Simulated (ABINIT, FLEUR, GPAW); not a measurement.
**PBE, r2SCAN, WC against experiment: the band gap of 7 crystals**

Computed band gap (eV) beside measured values. Gaps hold for the cell as given (a database cell, not always the measured one). They are the smaller of the mesh's gap and, where one was run, the band path's. Brackets give the space group and the cell's volume in Å³ per atom. Spin polarisation and spin-orbit coupling are off unless named.

- PBE: GPAW (GPAW PAW data sets (gpaw-data 1.2.1)) for ZnS, PbTe, SiC, C; ABINIT (JTH PAW PBE v2.0) for PbSe, GaAs, MgO; cutoffs 463 to 800 eV; k meshes of 108 to 2197 points
- r2SCAN: GPAW (GPAW PAW data sets (gpaw-data 1.2.1), made for PBE); cutoffs 600 to 800 eV; k meshes of 108 to 2197 points
- WC: ABINIT (JTH PAW PBE v2.0, made for PBE) for PbSe, GaAs, MgO; GPAW (PAW data sets generated for this functional) for ZnS, SiC, C; FLEUR (all-electron) for PbTe; cutoffs 463 to 800 eV for plane waves; k meshes of 108 to 1331 points

| crystal | measured | T (K) | PBE | r2SCAN | WC |
| --- | --- | --- | --- | --- | --- |
| PbSe (Fm-3m; 28.67) | 0.28 | 300 | ? | 0.53 | 0.19 |
| ZnS (P6_3mc, 4 atoms; 19.60) | 3.91 | 4 | ? | 2.82 | 2.07 |
| PbTe (Fm-3m; 33.73) | 0.19 | 4 | 0.69 | 0.98 | 0.66 |
| GaAs (F-43m; 22.59) | 1.52 | 1 | ? | 1.07 | 0.39 |
| SiC (F-43m; 10.35) | 2.42 | - | 1.35 | 1.74 | 1.27 |
| C (Fd-3m; 5.67) | 5.47 | 300 | 4.13 | 4.34 | 4.05 |
| MgO (Fm-3m; 9.22) | 7.77 | 295 | 4.86 | 5.80 | 4.79 |

Measured values are compiled from printed reference works, often rounded. A dash under T means that the source gives none. Measured gaps of wide-gap crystals can be optical edges, which lie under the fundamental gap.

Problem. What would PBE give where the table is open?

Solution. PbSe 0.28; ZnS 2.24; GaAs 0.51 eV. Over all rows, as printed, its mean signed error is -1.07 eV and its mean absolute error 1.21 eV. Semilocal Kohn-Sham gaps usually fall short of quasiparticle gaps. The runs are for a static lattice, while the measurements hold temperature and zero-point motion. No column holds spin-orbit coupling, which bears on the band edges of PbSe, PbTe, GaAs and lowers the gaps of lead salts by tenths of an eV. Semilocal gaps of lead salts at or over the measured ones come from the missing coupling. Columns can differ in programs, potentials, basis sets, cutoffs, meshes and task within a row, which adds scatter of its own. Where several set-ups ran one level, the entry is one near their median; a run lay far from it for PbTe, GaAs, MgO.

Wall-clock times: WC band structure in GPAW (3 runs, 2 to 4 atoms), 13 s to 1.7 min each; PBE band structure in GPAW (4 runs, 2 to 4 atoms), 21 s to 2.6 min each; r2SCAN band structure in GPAW (7 runs, 2 to 4 atoms), 32 s to 6.2 min each. They ran on one thread of various Arm Neoverse and Intel Xeon processors. Each time covers all that its run computed. The hosts were shared with other jobs.
